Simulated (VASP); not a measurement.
ZrOs:

```
CELL_PARAMETERS angstrom
3.26300 0.00000 0.00000
0.00000 3.26300 0.00000
0.00000 0.00000 3.26300
ATOMIC_POSITIONS crystal
Zr 0.50000 0.50000 0.50000
Os 0.00000 0.00000 0.00000
```

| Quantity | Value |
| --- | --- |
| Program | VASP 6.6.1 |
| Task | relaxation of cell and atoms |
| Functional | PBE |
| Potentials or basis | VASP PAW PBE potentials, release 64 (Zr_sv, Os) |
| Cutoff | 600 eV |
| k mesh | 14 × 14 × 14 |
| Occupations | gaussian, width 0.1 eV |
| Spin | no spin polarisation |

At the start: pressure 3.8 GPa; volume 17.37 Å³/atom.

Q: How do energy, volume and symmetry change on relaxing?

A: Over 4 steps the energy falls by 3.6 meV/atom and the volume is 17.67 Å³/atom (+1.7 %); space group Pm-3m (No. 221, to 0.05 Å).

The path:
| step | energy change (eV) | largest force (eV/Å) | pressure (GPa) | volume (Å³) |
| --- | --- | --- | --- | --- |
| 1 | 0.0000 | 0.0000 | 3.84 | 34.74 |
| 2 | 0.0334 | 0.0000 | -8.18 | 36.88 |
| 3 | -0.0072 | 0.0000 | -0.05 | 35.36 |
| 4 | -0.0072 | 0.0000 | 0.02 | 35.35 |

Final structure:
```
CELL_PARAMETERS angstrom
3.28185 0.00000 0.00000
0.00000 3.28185 0.00000
0.00000 0.00000 3.28185
ATOMIC_POSITIONS crystal
Zr 0.50000 0.50000 0.50000
Os 0.00000 0.00000 0.00000
```

Time and hardware: the PBE cell relaxation behind this (2 atoms in its input) took 2 min on one MPI rank of Intel Xeon Platinum 8488C (Sapphire Rapids). Command: `mpirun -np 1 vasp_std > vasp.out`. The host was shared, so the time is rough.
